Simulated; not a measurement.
# SnSb: stiffness from strained cells, part 3 of 3

How stiff is the crystal, and how unevenly? Runs: reference run (LAPW); ions clamped (LAPW); at 20 GPa (LAPW). Companion runs by PAW are cited.

DFT PBEsol. Earlier steps stand in the parts before.

## (4) At 20 GPa, LAPW

input.yaml

```yaml
crystal:
  lattice:
    - [0.0, 2.84172648929, 2.84172648929]
    - [2.84172648929, 0.0, 2.84172648929]
    - [2.84172648929, 2.84172648929, 0.0]
  atoms:
    - { symbol: Sn, position: [0.0, 0.0, 0.0] }
    - { symbol: Sb, position: [0.5, 0.5, 0.5] }
kpoints:
  mp_grid: { grid: [12, 12, 12] }
scf:
  occupations: { method: fermi_dirac, width: 0.05 }
hamiltonian:
  xc: pbesol
  pseudopotentials: { kind: all_electron, lapw: { basis_error: 0.001 } }
elastic:
  mode: relaxed_ion
  stencil: two_point
  amplitude: 0.008
```

Run with:

```bash
$ dft run input.yaml --threads 1 --pin off --max-ram 2048MiB --backend cpu --events-out ev --progress --plain --runs-dir out
```

The log of the run:

```text
LAPW: plane waves up to 8.348 Å⁻¹, error target 1.0e-3 eV per atom; small_component_spin mean_spin; Sn in spheres of 1.381 Å, 22 of its electrons in bands, Dirac shells []; Sb in spheres of 1.375 Å, 23 of its electrons in bands, Dirac shells [] (how accurate: hamiltonian.pseudopotentials.lapw.basis_error, Limitations)
Engine: dft
Pseudopotentials: kind: all_electron
Pseudopotential: Sn, LAPW, valence charge 22, lapw/all_electron/scalar/gaussian/Sn, Koelling and Harmon's equation, gaussian nucleus
Pseudopotential: Sb, LAPW, valence charge 23, lapw/all_electron/scalar/gaussian/Sb, Koelling and Harmon's equation, gaussian nucleus
Functional definition: PBEsol
  exchange = pbesol_x
  correlation = pbesol_c
Crystal: 2 atoms, lattice volume = 45.896 Å³
Basis set: ecut = 265.4927801923551 eV, 459 PW (Γ), exchange–correlation at level 2
Bands: 27, of which v1, the nominal top of the filled ones, is band 23 counted from 1 (22 counted from 0)
Symmetry: 48 space group operations
Space group: Fm-3m (ITA 225), of the structure as read, at distance tolerance 3.6e-5 Å
k-points: 72 of 1728
Non-local potential: Sn, projectors of the file, none
Non-local potential: Sb, projectors of the file, none
Initial density: superposition of atomic densities (chi_scale 0.1, normalization cell, long waves kept (reshape's long-wave potential 0.00 eV rms))
Initial wavefunctions: plane waves of lowest kinetic energy (no species holds an atomic orbital)
Functional: x = pbesol(κ = 0.804, μ = 0.12345679012345678), c = pbesol(β = 0.046)
iter 1 solved again at ethr=2.11e-4 eV; its pass at ethr=1.00e-1 eV (dr2=9.48e-2 eV) is discarded
SCF iter   1: F=—  HF=-344306.386416 eV  |F-HF|=—  |Δ(HF+E_count)|=         —  Δρ=1.49e-2  dr2=9.59e-2  ethr=2.11e-4  ⟨swp⟩=3.0  Hψ=12960  notcnv=0
preconditioner: auto → Kerker (q_TF=auto, 2.719 Å⁻¹)  [metal: Δε(μ)=0.034 eV  Ē_g=23.695 eV  σ=0.050 eV  W_gap=0.17  n_scr=14 (ndim 8)  ℏωp=29.5 eV  f_vac=0.000  D(μ)=0.67/eV (n_scr^D=0)]
SCF iter   2: F=—  HF=-344306.359264 eV  |F-HF|=—  |Δ(HF+E_count)|=   2.72e-2  Δρ=1.01e-2  dr2=4.96e-2  ethr=2.11e-4  ⟨swp⟩=2.0  Hψ=5578  notcnv=0
SCF iter   3: F=—  HF=-344306.354580 eV  |F-HF|=—  |Δ(HF+E_count)|=   4.68e-3  Δρ=4.89e-3  dr2=1.44e-2  ethr=1.10e-4  ⟨swp⟩=2.0  Hψ=5452  notcnv=0
SCF iter   4: F=—  HF=-344306.352430 eV  |F-HF|=—  |Δ(HF+E_count)|=   2.15e-3  Δρ=1.57e-3  dr2=1.90e-3  ethr=3.21e-5  ⟨swp⟩=2.0  Hψ=5461  notcnv=0
iter 5 solved again at ethr=3.40e-7 eV; its pass at ethr=4.22e-6 eV (dr2=1.53e-4 eV) is discarded
SCF iter   5: F=—  HF=-344306.352105 eV  |F-HF|=—  |Δ(HF+E_count)|=   3.25e-4  Δρ=4.99e-4  dr2=1.53e-4  ethr=3.40e-7  ⟨swp⟩=2.0  Hψ=9460  notcnv=0
SCF iter   6: F=—  HF=-344306.352048 eV  |F-HF|=—  |Δ(HF+E_count)|=   5.77e-5  Δρ=3.14e-4  dr2=4.49e-5  ethr=3.40e-7  ⟨swp⟩=2.0  Hψ=5451  notcnv=0
SCF iter   7: F=—  HF=-344306.352056 eV  |F-HF|=—  |Δ(HF+E_count)|=   8.13e-6  Δρ=9.35e-5  dr2=4.80e-6  ethr=9.97e-8  ⟨swp⟩=2.1  Hψ=5460  notcnv=0
SCF iter   8: F=—  HF=-344306.352056 eV  |F-HF|=—  |Δ(HF+E_count)|=   2.09e-7  Δρ=2.23e-5  dr2=3.29e-7  ethr=1.07e-8  ⟨swp⟩=2.3  Hψ=5477  notcnv=0
SCF iter   9: F=—  HF=-344306.352056 eV  |F-HF|=—  |Δ(HF+E_count)|=   7.07e-8  Δρ=6.42e-6  dr2=2.60e-8  ethr=7.32e-10  ⟨swp⟩=2.0  Hψ=5450  notcnv=0
SCF iter  10: F=—  HF=-344306.352056 eV  |F-HF|=—  |Δ(HF+E_count)|=  3.49e-10  Δρ=1.50e-6  dr2=1.50e-9  ethr=5.79e-11  ⟨swp⟩=2.0  Hψ=5450  notcnv=0
SCF iter  11: F=—  HF=-344306.352056 eV  |F-HF|=—  |Δ(HF+E_count)|=  5.82e-11  Δρ=3.66e-7  dr2=7.45e-11  ethr=3.34e-12  ⟨swp⟩=2.6  Hψ=5506  notcnv=0
SCF iter  12: F=—  HF=-344306.352056 eV  |F-HF|=—  |Δ(HF+E_count)|=  2.33e-10  Δρ=1.20e-7  dr2=7.34e-12  ethr=2.22e-12 (applied; sched 1.00e-12)  ⟨swp⟩=2.0  Hψ=5450  notcnv=0
SCF iter  13: F=—  HF=-344306.352056 eV  |F-HF|=—  |Δ(HF+E_count)|=  6.40e-10  Δρ=4.12e-8  dr2=6.89e-13  ethr=2.22e-12 (applied; sched 1.00e-12)  ⟨swp⟩=2.0  Hψ=5450  notcnv=0
SCF iter  14: F=-344306.352056 eV  HF=-344306.352056 eV  |F-HF|=1.75e-10  |Δ(HF+E_count)|=  5.24e-10  Δρ=1.04e-8  dr2=2.38e-14  ethr=2.22e-12 (applied; sched 1.00e-12)  ⟨swp⟩=2.0  Hψ=5450  notcnv=0
SCF 1 converged in 14 iterations: F = -344306.352056 eV  dr2 = 2.38e-14
Crystal: 2 atoms, lattice volume = 45.529 Å³
Basis set: ecut = 266.9182490530422 eV, 459 PW (Γ), exchange–correlation at level 2
Symmetry: 16 space group operations
k-points: 163 of 1728
Initial density: handed on by an earlier stage of this run
Initial wavefunctions: plane waves of lowest kinetic energy (no species holds an atomic orbital; no wavefunctions were taken with the density)
iter 1 solved again at ethr=3.04e-7 eV; its pass at ethr=1.00e-1 eV (dr2=1.37e-4 eV) is discarded
SCF iter   1: F=—  HF=-344306.303188 eV  |F-HF|=—  |Δ(HF+E_count)|=         —  Δρ=4.83e-4  dr2=1.28e-4  ethr=3.04e-7  ⟨swp⟩=4.8  Hψ=36955  notcnv=0
preconditioner: auto → Kerker (q_TF=auto, 2.723 Å⁻¹)  [metal: Δε(μ)=0.072 eV  Ē_g=23.909 eV  σ=0.050 eV  W_gap=0.34  n_scr=14 (ndim 8)  ℏωp=29.6 eV  f_vac=0.006  D(μ)=0.71/eV (n_scr^D=0)]
SCF iter   2: F=—  HF=-344306.303159 eV  |F-HF|=—  |Δ(HF+E_count)|=   2.87e-5  Δρ=3.18e-4  dr2=5.83e-5  ethr=2.85e-7  ⟨swp⟩=2.0  Hψ=12342  notcnv=0
iter 3 solved again at ethr=6.36e-9 eV; its pass at ethr=1.29e-7 eV (dr2=2.86e-6 eV) is discarded
SCF iter   3: F=—  HF=-344306.303140 eV  |F-HF|=—  |Δ(HF+E_count)|=   1.96e-5  Δρ=6.43e-5  dr2=2.86e-6  ethr=6.36e-9  ⟨swp⟩=2.0  Hψ=21578  notcnv=0
SCF iter   4: F=—  HF=-344306.303140 eV  |F-HF|=—  |Δ(HF+E_count)|=   1.66e-7  Δρ=1.71e-5  dr2=2.26e-7  ethr=6.35e-9  ⟨swp⟩=2.6  Hψ=12436  notcnv=0
SCF iter   5: F=—  HF=-344306.303139 eV  |F-HF|=—  |Δ(HF+E_count)|=   5.59e-7  Δρ=9.80e-6  dr2=5.61e-8  ethr=5.03e-10  ⟨swp⟩=2.1  Hψ=12359  notcnv=0
SCF iter   6: F=—  HF=-344306.303139 eV  |F-HF|=—  |Δ(HF+E_count)|=   5.47e-9  Δρ=3.64e-6  dr2=9.11e-9  ethr=1.25e-10  ⟨swp⟩=2.0  Hψ=12342  notcnv=0
SCF iter   7: F=—  HF=-344306.303139 eV  |F-HF|=—  |Δ(HF+E_count)|=  1.75e-10  Δρ=1.20e-6  dr2=1.01e-9  ethr=2.02e-11  ⟨swp⟩=2.0  Hψ=12342  notcnv=0
SCF iter   8: F=—  HF=-344306.303139 eV  |F-HF|=—  |Δ(HF+E_count)|=   1.80e-9  Δρ=5.94e-7  dr2=1.38e-10  ethr=2.25e-12  ⟨swp⟩=2.0  Hψ=12342  notcnv=0
SCF iter   9: F=—  HF=-344306.303139 eV  |F-HF|=—  |Δ(HF+E_count)|=  3.49e-10  Δρ=1.24e-7  dr2=9.73e-12  ethr=2.22e-12 (applied; sched 1.00e-12)  ⟨swp⟩=2.0  Hψ=12342  notcnv=0
SCF iter  10: F=—  HF=-344306.303139 eV  |F-HF|=—  |Δ(HF+E_count)|=  3.49e-10  Δρ=4.12e-8  dr2=7.13e-13  ethr=2.22e-12 (applied; sched 1.00e-12)  ⟨swp⟩=2.0  Hψ=12342  notcnv=0
SCF iter  11: F=-344306.303139 eV  HF=-344306.303139 eV  |F-HF|=4.66e-10  |Δ(HF+E_count)|=  2.91e-10  Δρ=1.14e-8  dr2=3.52e-14  ethr=2.22e-12 (applied; sched 1.00e-12)  ⟨swp⟩=2.0  Hψ=12342  notcnv=0
SCF 2 converged in 11 iterations: F = -344306.303139 eV  dr2 = 3.52e-14
Crystal: 2 atoms, lattice volume = 46.263 Å³
Basis set: ecut = 264.0861918028453 eV, 459 PW (Γ), exchange–correlation at level 2
iter 1 solved again at ethr=2.92e-7 eV; its pass at ethr=1.00e-1 eV (dr2=1.31e-4 eV) is discarded
SCF iter   1: F=—  HF=-344306.394965 eV  |F-HF|=—  |Δ(HF+E_count)|=         —  Δρ=4.61e-4  dr2=1.20e-4  ethr=2.92e-7  ⟨swp⟩=4.8  Hψ=36951  notcnv=0
preconditioner: auto → Kerker (q_TF=auto, 2.716 Å⁻¹)  [metal: Δε(μ)=0.052 eV  Ē_g=23.826 eV  σ=0.050 eV  W_gap=0.25  n_scr=14 (ndim 8)  ℏωp=29.4 eV  f_vac=0.008  D(μ)=0.72/eV (n_scr^D=0)]
SCF iter   2: F=—  HF=-344306.394939 eV  |F-HF|=—  |Δ(HF+E_count)|=   2.57e-5  Δρ=3.04e-4  dr2=5.49e-5  ethr=2.66e-7  ⟨swp⟩=2.0  Hψ=12343  notcnv=0
iter 3 solved again at ethr=6.25e-9 eV; its pass at ethr=1.22e-7 eV (dr2=2.81e-6 eV) is discarded
SCF iter   3: F=—  HF=-344306.394921 eV  |F-HF|=—  |Δ(HF+E_count)|=   1.78e-5  Δρ=6.28e-5  dr2=2.81e-6  ethr=6.25e-9  ⟨swp⟩=2.0  Hψ=21589  notcnv=0
SCF iter   4: F=—  HF=-344306.394921 eV  |F-HF|=—  |Δ(HF+E_count)|=   3.35e-7  Δρ=1.44e-5  dr2=1.56e-7  ethr=6.24e-9  ⟨swp⟩=2.8  Hψ=12481  notcnv=0
SCF iter   5: F=—  HF=-344306.394921 eV  |F-HF|=—  |Δ(HF+E_count)|=   2.44e-7  Δρ=9.52e-6  dr2=5.48e-8  ethr=3.47e-10  ⟨swp⟩=2.0  Hψ=12343  notcnv=0
SCF iter   6: F=—  HF=-344306.394921 eV  |F-HF|=—  |Δ(HF+E_count)|=   3.43e-9  Δρ=3.59e-6  dr2=9.09e-9  ethr=1.22e-10  ⟨swp⟩=2.0  Hψ=12343  notcnv=0
SCF iter   7: F=—  HF=-344306.394921 eV  |F-HF|=—  |Δ(HF+E_count)|=   1.05e-9  Δρ=8.35e-7  dr2=4.92e-10  ethr=2.02e-11  ⟨swp⟩=2.0  Hψ=12343  notcnv=0
SCF iter   8: F=—  HF=-344306.394921 eV  |F-HF|=—  |Δ(HF+E_count)|=  7.57e-10  Δρ=5.36e-7  dr2=1.22e-10  ethr=2.23e-12 (applied; sched 1.09e-12)  ⟨swp⟩=2.0  Hψ=12343  notcnv=0
SCF iter   9: F=—  HF=-344306.394921 eV  |F-HF|=—  |Δ(HF+E_count)|=  2.91e-10  Δρ=1.07e-7  dr2=7.47e-12  ethr=2.23e-12 (applied; sched 1.00e-12)  ⟨swp⟩=2.0  Hψ=12343  notcnv=0
SCF iter  10: F=—  HF=-344306.394921 eV  |F-HF|=—  |Δ(HF+E_count)|=  1.75e-10  Δρ=3.68e-8  dr2=5.45e-13  ethr=2.23e-12 (applied; sched 1.00e-12)  ⟨swp⟩=2.0  Hψ=12343  notcnv=0
SCF iter  11: F=-344306.394921 eV  HF=-344306.394921 eV  |F-HF|=6.40e-10  |Δ(HF+E_count)|=  2.91e-10  Δρ=8.93e-9  dr2=1.88e-14  ethr=2.23e-12 (applied; sched 1.00e-12)  ⟨swp⟩=2.0  Hψ=12343  notcnv=0
SCF 3 converged in 11 iterations: F = -344306.394921 eV  dr2 = 1.88e-14
Crystal: 2 atoms, lattice volume = 45.895 Å³
Basis set: ecut = 265.4956121531033 eV, 459 PW (Γ), exchange–correlation at level 2
Symmetry: 8 space group operations
k-points: 280 of 1728
iter 1 solved again at ethr=3.95e-8 eV; its pass at ethr=1.00e-1 eV (dr2=1.78e-5 eV) is discarded
SCF iter   1: F=—  HF=-344306.351917 eV  |F-HF|=—  |Δ(HF+E_count)|=         —  Δρ=1.24e-4  dr2=5.47e-6  ethr=3.95e-8  ⟨swp⟩=5.5  Hψ=66514  notcnv=0
preconditioner: auto → Kerker (q_TF=auto, 2.719 Å⁻¹)  [metal: Δε(μ)=0.022 eV  Ē_g=23.868 eV  σ=0.050 eV  W_gap=0.11  n_scr=14 (ndim 8)  ℏωp=29.5 eV  f_vac=0.008  D(μ)=0.70/eV (n_scr^D=0)]
SCF iter   2: F=—  HF=-344306.351918 eV  |F-HF|=—  |Δ(HF+E_count)|=   6.20e-7  Δρ=8.24e-5  dr2=2.59e-6  ethr=1.22e-8  ⟨swp⟩=2.0  Hψ=21197  notcnv=0
iter 3 solved again at ethr=1.74e-10 eV; its pass at ethr=5.77e-9 eV (dr2=7.85e-8 eV) is discarded
SCF iter   3: F=—  HF=-344306.351918 eV  |F-HF|=—  |Δ(HF+E_count)|=   3.80e-7  Δρ=1.08e-5  dr2=7.81e-8  ethr=1.74e-10  ⟨swp⟩=2.0  Hψ=37039  notcnv=0
SCF iter   4: F=—  HF=-344306.351918 eV  |F-HF|=—  |Δ(HF+E_count)|=   7.51e-9  Δρ=2.97e-6  dr2=5.90e-9  ethr=1.74e-10  ⟨swp⟩=2.9  Hψ=21584  notcnv=0
SCF iter   5: F=—  HF=-344306.351918 eV  |F-HF|=—  |Δ(HF+E_count)|=   6.87e-9  Δρ=2.09e-6  dr2=2.54e-9  ethr=1.31e-11  ⟨swp⟩=2.0  Hψ=21197  notcnv=0
SCF iter   6: F=—  HF=-344306.351918 eV  |F-HF|=—  |Δ(HF+E_count)|=  1.16e-10  Δρ=6.37e-7  dr2=2.38e-10  ethr=5.63e-12  ⟨swp⟩=2.7  Hψ=21436  notcnv=0
SCF iter   7: F=—  HF=-344306.351918 eV  |F-HF|=—  |Δ(HF+E_count)|=  5.82e-11  Δρ=1.18e-7  dr2=8.05e-12  ethr=2.22e-12 (applied; sched 1.00e-12)  ⟨swp⟩=2.0  Hψ=21197  notcnv=0
SCF iter   8: F=—  HF=-344306.351918 eV  |F-HF|=—  |Δ(HF+E_count)|=  5.82e-11  Δρ=6.90e-8  dr2=1.27e-12  ethr=2.22e-12 (applied; sched 1.00e-12)  ⟨swp⟩=2.0  Hψ=21197  notcnv=0
SCF iter   9: F=—  HF=-344306.351918 eV  |F-HF|=—  |Δ(HF+E_count)|=  2.91e-10  Δρ=1.58e-8  dr2=1.27e-13  ethr=2.22e-12 (applied; sched 1.00e-12)  ⟨swp⟩=2.0  Hψ=21197  notcnv=0
SCF iter  10: F=-344306.351918 eV  HF=-344306.351918 eV  |F-HF|=4.07e-10  |Δ(HF+E_count)|=  1.75e-10  Δρ=4.41e-9  dr2=1.21e-14  ethr=2.22e-12 (applied; sched 1.00e-12)  ⟨swp⟩=2.0  Hψ=21197  notcnv=0
SCF 4 converged in 10 iterations: F = -344306.351918 eV  dr2 = 1.21e-14
iter 1 solved again at ethr=3.63e-8 eV; its pass at ethr=1.00e-1 eV (dr2=1.64e-5 eV) is discarded
SCF iter   1: F=—  HF=-344306.351917 eV  |F-HF|=—  |Δ(HF+E_count)|=         —  Δρ=1.24e-4  dr2=5.47e-6  ethr=3.63e-8  ⟨swp⟩=5.6  Hψ=66799  notcnv=0
SCF iter   2: F=—  HF=-344306.351918 eV  |F-HF|=—  |Δ(HF+E_count)|=   6.18e-7  Δρ=8.24e-5  dr2=2.59e-6  ethr=1.22e-8  ⟨swp⟩=2.0  Hψ=21197  notcnv=0
iter 3 solved again at ethr=1.74e-10 eV; its pass at ethr=5.77e-9 eV (dr2=7.81e-8 eV) is discarded
SCF iter   3: F=—  HF=-344306.351918 eV  |F-HF|=—  |Δ(HF+E_count)|=   3.79e-7  Δρ=1.08e-5  dr2=7.78e-8  ethr=1.74e-10  ⟨swp⟩=2.0  Hψ=37044  notcnv=0
SCF iter   4: F=—  HF=-344306.351918 eV  |F-HF|=—  |Δ(HF+E_count)|=   6.69e-9  Δρ=2.95e-6  dr2=5.78e-9  ethr=1.73e-10  ⟨swp⟩=2.9  Hψ=21596  notcnv=0
SCF iter   5: F=—  HF=-344306.351918 eV  |F-HF|=—  |Δ(HF+E_count)|=   5.59e-9  Δρ=2.01e-6  dr2=2.37e-9  ethr=1.28e-11  ⟨swp⟩=2.0  Hψ=21197  notcnv=0
SCF iter   6: F=—  HF=-344306.351918 eV  |F-HF|=—  |Δ(HF+E_count)|=  1.16e-10  Δρ=6.63e-7  dr2=2.60e-10  ethr=5.26e-12  ⟨swp⟩=2.5  Hψ=21371  notcnv=0
SCF iter   7: F=—  HF=-344306.351918 eV  |F-HF|=—  |Δ(HF+E_count)|=  1.75e-10  Δρ=1.17e-7  dr2=7.75e-12  ethr=2.22e-12 (applied; sched 1.00e-12)  ⟨swp⟩=2.0  Hψ=21197  notcnv=0
SCF iter   8: F=—  HF=-344306.351918 eV  |F-HF|=—  |Δ(HF+E_count)|=  2.91e-10  Δρ=6.47e-8  dr2=1.18e-12  ethr=2.22e-12 (applied; sched 1.00e-12)  ⟨swp⟩=2.0  Hψ=21197  notcnv=0
SCF iter   9: F=—  HF=-344306.351918 eV  |F-HF|=—  |Δ(HF+E_count)|=  1.75e-10  Δρ=1.70e-8  dr2=1.41e-13  ethr=2.22e-12 (applied; sched 1.00e-12)  ⟨swp⟩=2.0  Hψ=21197  notcnv=0
SCF iter  10: F=-344306.351918 eV  HF=-344306.351918 eV  |F-HF|=0.00e0  |Δ(HF+E_count)|=  4.66e-10  Δρ=4.38e-9  dr2=1.21e-14  ethr=2.22e-12 (applied; sched 1.00e-12)  ⟨swp⟩=2.0  Hψ=21197  notcnv=0
SCF 5 converged in 10 iterations: F = -344306.351918 eV  dr2 = 1.21e-14
SCF converged after 14 iterations
Free energy (F): -344306.352056 eV
Harris-Foulkes:  -344306.352056 eV  (|F-HF|=1.75e-10)
Internal energy: -344306.346084 eV  (E = F + TS)
E sigma→0 (E₀):  -344306.349070 eV
Entropy (-TS):   -0.005972 eV (-2.986 meV/atom)
Fermi energy:    17.249454 eV
--- Per-component energies (eV) ---
  E_band       = -1423.014041
  E_kinetic    = 362483.737268
  E_xc         = -8993.126539
  E_electrostatic = -697796.956813  (all electrons and nuclei)
  E_smearing   = -0.005972  (= −TS)
  E_closure    = 0.000000  (closes the sum)
  E_atoms      = -344298.062266  (free atoms, spherical and without spin; not in F)
  Σ components = -344306.352056   (vs F -344306.352056, Δ=0.00e0)
  Basis errors (estimates in eV, not in F): energy 3.4e-4 per atom: plane waves 3.2e-4 (1.8e-4 summed), levels above the bands 6.0e-49, relativity 1.5e-8, radial functions 1.3e-5, core shells 6.7e-8; eigenvalues (radial functions only) 8.2e-7; not estimated: angular momenta, meshes, grids; target (lapw.basis_error) 1.0e-3; muffin-tin radii Sn 1.381 Å, Sb 1.375 Å
--- Forces (eV/Å), atoms counted from 1 ---
  atom   1  Sn    -0.00000000    -0.00000000     0.00000000
  atom   2  Sb     0.00000000    -0.00000000     0.00000000
  max |Σ_I F_I| component: 2.43e-30 eV/Å
--- Stress (GPa, compression-positive) ---
       19.994260       0.000000       0.000000
        0.000000      19.994260       0.000000
        0.000000       0.000000      19.994260
  P = ⅓ Tr σ = 19.9943 GPa (199.943 kbar)
--- Band table (eV; the first three rows and the last of 72) ---
  k-point 0: bands = ["-126.8042", "-112.2094", "-79.8380", "-79.8380", "-79.8380", "-68.0510", "-68.0510", "-68.0510", "-11.8258", "-11.8258", "-11.7895", "-11.7895", "-11.7895", "-4.4342", "-4.4342", "-4.4180", "-4.4180", "-4.4180", "3.5610", "16.1617", "16.1617", "16.1617", "16.6158", "22.4692", "22.4692", "22.4692", "22.5761"]
  k-point 1: bands = ["-126.8042", "-112.2094", "-79.8380", "-79.8380", "-79.8380", "-68.0510", "-68.0510", "-68.0510", "-11.8250", "-11.8250", "-11.7892", "-11.7889", "-11.7889", "-4.4370", "-4.4370", "-4.4181", "-4.4170", "-4.4170", "3.6589", "14.7692", "16.1696", "16.1696", "17.7465", "21.9328", "21.9328", "22.0059", "22.3826"]
  k-point 2: bands = ["-126.8042", "-112.2094", "-79.8380", "-79.8380", "-79.8380", "-68.0510", "-68.0510", "-68.0510", "-11.8231", "-11.8231", "-11.7883", "-11.7870", "-11.7870", "-4.4451", "-4.4451", "-4.4185", "-4.4136", "-4.4136", "3.9521", "13.0993", "16.2066", "16.2066", "18.5408", "20.9264", "20.9264", "21.3853", "22.4448"]
  k-point 71: bands = ["-126.8042", "-112.2094", "-79.8381", "-79.8381", "-79.8380", "-68.0511", "-68.0511", "-68.0510", "-11.8250", "-11.8144", "-11.7832", "-11.7832", "-11.7719", "-4.4992", "-4.4545", "-4.4106", "-4.4106", "-4.3831", "7.7781", "9.4472", "11.5849", "11.5849", "18.7223", "19.3695", "22.8052", "22.8052", "27.0509"]
--- Elastic constants: 2 strain directions × 2 members + reference (group order 48) ---
  dense FFT box of the reference and of every strained cell: 24×24×24
  strains applied: 11, 23; error gains: componentwise 1.00 (the most a stress slope's error grows in a printed constant), spectral 1.73 (1 for all six strains in a standard setting)
  C = ∂σ_k/∂η_j (tension-positive GPa; Voigt order 11 22 33 23 13 12):
       330.036     54.206     54.206     -0.000     -0.000     -0.000
        54.206    330.036     54.206     -0.000     -0.000     -0.000
        54.206     54.206    330.036     -0.000     -0.000     -0.000
         0.000     -0.000     -0.000      5.158     -0.000     -0.000
        -0.000     -0.000      0.000      0.000      5.158      0.000
        -0.000      0.000     -0.000      0.000     -0.000      5.158
  reference stress σ⁰ (GPa):    -19.994    -19.994    -19.994     -0.000     -0.000      0.000
  no Pulay correction (none for the plane-wave cutoff is built on LAPW): the batch's stresses and constants are at fixed plane waves
  C* (energy form; C + prestress term) asymmetry max|C*_kj − C*_jk| = 2.842e-14 GPa — a small one proves nothing (zero by symmetry where the batch's group is 432, −43m or m−3m); a large one is finite-difference/SCF noise where every solve meets its electron count
  moduli (Voigt/Reuss/Hill, GPa): K = 146.15/146.15/146.15   G = 58.26/8.39/33.32   E = 92.91   ν = 0.394
  mechanically stable: yes (min eigenvalue of sym C = 5.16 GPa)
  where every solve meets its electron count the energy-path curvature estimates C_jj along a normal strain and C_jj − ¼(σ⁰_aa + σ⁰_bb) along a shear (ab), closely only under elastic.basis: deformed
  strain η (Voigt 11):  stress-route row diagonal C_11 = 330.04 GPa, energy-path curvature d²(F+E_count)/dδ²/Ω₀ = 330.11 GPa
         δ    σ_11 (GPa)             F (eV)   n_scf  n_hpsi   n_pw
    -8.000e-3     -22.7249     -344306.3031390      11  171692    464   relax 0 steps, max|allowed force component| 3.45e-31 eV/Å
     8.000e-3     -17.4443     -344306.3949208      11  171731    464   relax 0 steps, max|allowed force component| 5.92e-30 eV/Å
  strain η (Voigt 23):  stress-route row diagonal C_44 = 5.16 GPa, energy-path curvature d²(F+E_count)/dδ²/Ω₀ = 15.05 GPa
         δ    σ_23 (GPa)             F (eV)   n_scf  n_hpsi   n_pw
    -8.000e-3      -0.0413     -344306.3519179      10  277157    464   relax 0 steps, max|allowed force component| 3.25e-30 eV/Å
     8.000e-3       0.0413     -344306.3519179      10  277404    464   relax 0 steps, max|allowed force component| 1.28e-30 eV/Å
```

Run time: 2.7 min. Hardware: 1 thread of Intel Xeon 6975P-C (Granite Rapids), shared host; peak memory 1.2 GiB.

C in GPa (Voigt order xx, yy, zz, yz, xz, xy):

```
330.0  54.2  54.2   0.0   0.0   0.0
 54.2 330.0  54.2   0.0   0.0   0.0
 54.2  54.2 330.0   0.0   0.0   0.0
  0.0   0.0   0.0   5.2   0.0   0.0
  0.0   0.0   0.0   0.0   5.2   0.0
  0.0   0.0   0.0   0.0   0.0   5.2
```

## (5) All runs together

PAW rows come from companion runs at the same settings.

| run | C11 | C12 | C44 | K | G | E | Poisson ratio |
| --- | --- | --- | --- | --- | --- | --- | --- |
| ions relaxed, LAPW | 133.4 | 22.6 | 10.3 | 59.5 | 21.8 | 58.3 | 0.337 |
| ions clamped, LAPW | 133.4 | 22.6 | 10.3 | 59.5 | 21.8 | 58.3 | 0.337 |
| at 20 GPa, LAPW | 330.0 | 54.2 | 5.2 | 146.1 | 33.3 | 92.9 | 0.394 |
| ions relaxed, PAW | 133.3 | 22.6 | 10.2 | 59.5 | 21.7 | 58.1 | 0.337 |
| ions clamped, PAW | 133.3 | 22.6 | 10.2 | 59.5 | 21.7 | 58.1 | 0.337 |
| at 20 GPa, PAW | 330.2 | 54.3 | 5.1 | 146.3 | 33.3 | 92.8 | 0.394 |

Constants and moduli in GPa; K, G and E are Hill averages.

## (6) What came out

What follows sums up all 3 parts.

| quantity | value |
| --- | --- |
| C11 (LAPW) | 133 GPa |
| C12 (LAPW) | 23 GPa |
| C44 (LAPW) | 10 GPa |
| bulk, shear and Young's modulus | 60, 22, 58 GPa |
| Debye temperature from sound speeds | 178 K |
| universal anisotropy index | 4.28 |

What this shows: All eigenvalues are positive, so the crystal is mechanically stable; by LAPW K = 60 and G = 22 GPa, K/G = 2.73, on the ductile side of Pugh's rough line at 1.75, which was drawn for metals. Young's modulus runs from 29 to 127 GPa with direction. PAW's constants lie within 0.1 GPa of LAPW's. Clamping the ions changes no constant by more than 1 GPa. At 20 GPa K rises to 146 GPa. Cautions: responses of metals move with mesh and smearing.
